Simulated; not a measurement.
OsRu under strain

Theory: DFT PBE, scalar-relativistic, plane waves, PAW. Settings: 420 eV cutoff, 18×18×10 k-mesh, Gaussian smearing of 0.10 eV, no spin polarisation.

The relaxed crystal:

```
CELL_PARAMETERS angstrom
2.73519 0.00000 0.00000
-1.36759 2.36874 0.00000
0.00000 0.00000 4.32807
ATOMIC_POSITIONS crystal
Ru 0.33333 0.66667 0.00000
Os 0.66667 0.33333 0.50000
```

Deformation: biaxial strain in the a-b plane, with the length and tilt of c and the atoms relaxed, all within the symmetry that the strain leaves. Energies are extrapolated to zero smearing.

Spin–orbit coupling is left out, which can shift energies with elements as heavy as these.

```tsv
strain (%)	ΔE (meV/atom)	a (Å)	b (Å)	c (Å)
-6.0	298.0	2.571	2.571	4.468
-4.0	121.0	2.626	2.626	4.422
-2.0	27.4	2.680	2.680	4.376
+0.0	0.0	2.735	2.735	4.328
+2.0	23.7	2.790	2.790	4.277
+4.0	87.0	2.845	2.845	4.229
+6.0	183.5	2.899	2.899	4.183
```

What stiffness (1/V) d²E/dε² at zero strain does a cubic fit over all points give?

A cubic fit gives (1/V) d²E/dε² = 1533 GPa at zero strain (twice the biaxial modulus).

How does the free axis c answer a small strain?

Between the innermost points its strain is -0.57 times the applied one.

Wall time of the runs with 2 atoms in the input, where recorded: PBE single point, 7.4 s; PBE cell relaxation (6 runs), 23 to 29 s each. They ran on one thread (processor not recorded). Each time covers all that its run computed. The program was a development build.
